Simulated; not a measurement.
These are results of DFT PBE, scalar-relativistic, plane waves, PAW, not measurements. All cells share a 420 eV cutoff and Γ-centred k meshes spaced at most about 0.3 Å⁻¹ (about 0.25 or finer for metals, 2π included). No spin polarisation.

All energies are static (0 K, no zero-point motion).

Two relaxed structures of LaP₅:

A.

```
La P
1.0
     0.00000    5.03033    6.20205
     3.87855    0.00000    6.20205
     3.87855    5.03033    0.00000
La P
2 10
Cartesian
  3.8786 5.0303 6.2021
  5.8178 7.5455 9.3031
  2.9089 3.7727 1.5505
  0.9696 1.2576 1.5505
  2.9089 1.2576 4.6515
  0.9696 3.7727 4.6515
  3.8786 5.0303 3.2207
  3.8786 5.0303 9.1834
  5.8178 7.5455 12.2844
  5.8178 7.5455 6.3218
  0.0000 0.0000 0.0000
  1.9393 2.5152 3.1010
```

B.

```
La P
1.0
     5.59563    0.00000    0.00000
     0.00000    9.73905    0.00000
    -2.58168    0.00000    9.49891
La P
4 20
Direct
  0.34954 0.75000 0.50242
  0.40235 0.75000 0.04248
  0.59765 0.25000 0.95752
  0.65046 0.25000 0.49758
  0.98562 0.59709 0.81271
  0.01438 0.09709 0.18729
  0.98562 0.90291 0.81271
  0.42723 0.03465 0.66282
  0.42723 0.46535 0.66282
  0.57277 0.53465 0.33718
  0.05959 0.41826 0.68881
  0.35377 0.45589 0.12974
  0.64623 0.95589 0.87026
  0.01438 0.40291 0.18729
  0.94041 0.91826 0.31119
  0.64623 0.54411 0.87026
  0.95620 0.75000 0.15980
  0.90804 0.75000 0.63829
  0.57277 0.96535 0.33718
  0.04380 0.25000 0.84020
  0.35377 0.04411 0.12974
  0.05959 0.08174 0.68881
  0.94041 0.58174 0.31119
  0.09196 0.25000 0.36171
```

Question: Which is lower in energy, and by how much?

Answer: B is lower, by 0.34 eV/atom. A has space group Fddd (No. 70), 20.2 Å³/atom and no gap on its mesh; B has space group P2_1/m (No. 11), 21.6 Å³/atom and a gap of 0.15 eV. Counting P atoms around La (those within 1.25 times the shortest such distance or 1.15 times the sum of covalent radii; a plus sign parts nearer from farther groups; a slash parts the counts of unlike sites), A has La 6+4 and B has La 8+1/8+2. A holds P–P bonds in all directions (shortest 2.22 Å); B holds P–P nets (shortest 2.18 Å). The lower one is the more open, so pressure narrows the difference. Origin: A, invented; B, reached from a cell as deposited in COD, among other starts.

Kohn–Sham gaps at this level usually fall short of measured ones. Cells relaxed within their symmetry can be saddle points.
